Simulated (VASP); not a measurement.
# BeTe: relaxation by Newton steps on RPA forces

BeTe, P1 (no. 1), 2 atoms in the cell. PBE, RPA forces; PAW potentials Te_GW, Be_GW (PBE set).

DAMP_NEWTON: 0.5.

## Input

INCAR:
```
SYSTEM = BeTe
ISMEAR = 0
SIGMA = 0.05
EDIFF = 1E-8
PREC = Accurate
LASPH = .True.
LREAL = .False.
LCHARG = .False.
ENCUT = 250
GGA = PE
ALGO = RPAR
LRPAFORCE = .True.
LFOCKSTD = .True.
NOMEGA = 8
ISIF = 0
PRECFOCK = Normal
LWAVE = .False.
MAXMEM = 3500
DAMP_NEWTON = 0.5
```

KPOINTS:
```
k-points
0
Gamma
  2 2 2
```

POSCAR.step1:
```
BeTe
1.0
    0.0000000000      2.7700000000      2.7700000000
    2.7700000000      0.0000000000      2.7700000000
    2.7700000000      2.7700000000      0.0000000000
Te Be
1 1
Direct
    0.7415000000      0.7562800000      0.7522090000
    0.0067470000      0.0194940000     -0.0176760000
```

Commands (each step's output is kept before the next begins):
```
cat potpaw_PBE.64/Te_GW/POTCAR potpaw_PBE.64/Be_GW/POTCAR > POTCAR
cp POSCAR.step1 POSCAR
mpirun -np 4 vasp_std > vasp.out
cp CONTCAR POSCAR
rm WAVECAR CHG
mpirun -np 4 vasp_std > vasp.out
cp CONTCAR POSCAR
rm WAVECAR CHG
mpirun -np 4 vasp_std > vasp.out
cp CONTCAR POSCAR
rm WAVECAR CHG
mpirun -np 4 vasp_std > vasp.out
```

## Result

Largest RPA force by step (eV/Å):

| Step | Force |
|---|---|
| 1 | 0.697 |
| 2 | 0.316 |
| 3 | 0.15 |
| 4 | 0.072 |

VASP 6.6.1 took 755 s on 4 cores (Intel Xeon Platinum 8259CL @ 2.50GHz (Skylake/Cascade Lake)), a shared host.
